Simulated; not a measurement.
Here is a calculation.

File input.yaml:

```yaml
crystal:
  lattice:
    - [-3.2455251747, 3.2455251747, 2.01502802]
    - [3.2455251747, -3.2455251747, 2.01502802]
    - [3.2455251747, 3.2455251747, -2.01502802]
  atoms:
    - { symbol: Au, position: [0.20474355, 0.60341642, 0.80815997] }
    - { symbol: Au, position: [0.79525645, 0.39658358, 0.19184003] }
    - { symbol: Au, position: [0.60341642, 0.79525645, 0.39867287] }
    - { symbol: Au, position: [0.39658358, 0.20474355, 0.60132713] }
    - { symbol: V, position: [0.0, 0.0, 0.0], spin: 2.0 }
hamiltonian:
  xc: pbesol
  pseudopotentials: { kind: paw }
magnetization:
  spin_polarized: true
kpoints:
  mp_grid: { grid: [6, 6, 6] }
scf:
  occupations: { method: fermi_dirac, width: 0.05 }
output:
  forces: true
  stress: true
  eigenvalues: true
```

Potentials or basis: built-in PAW.

Run with:

```console
$ dft run input.yaml --threads 2 --pin off --max-ram 5632MiB --backend cpu --events-out ev --progress --plain --runs-dir out
```

(1) Predict the absolute moment.

(2) Predict the net moment.

(3) Estimate the pressure.

(4) Predict the site moments.

## Answers

(1) 2.05 μB per cell.

(2) 1.81 μB per cell.

(3) -6.5 GPa.

(4) Au -0.00; V +1.73 μB.

Caveat: the PAW data sets come from PBE, with cores solved anew for the run's functional, which leaves a small shift of forces and pressure.

A run of the PBEsol single point behind this (5 atoms in its input) took 15 s on 2 threads of Arm Neoverse V1, with a peak memory of 0.54 GiB. The host was shared with other jobs. The program was a development build.
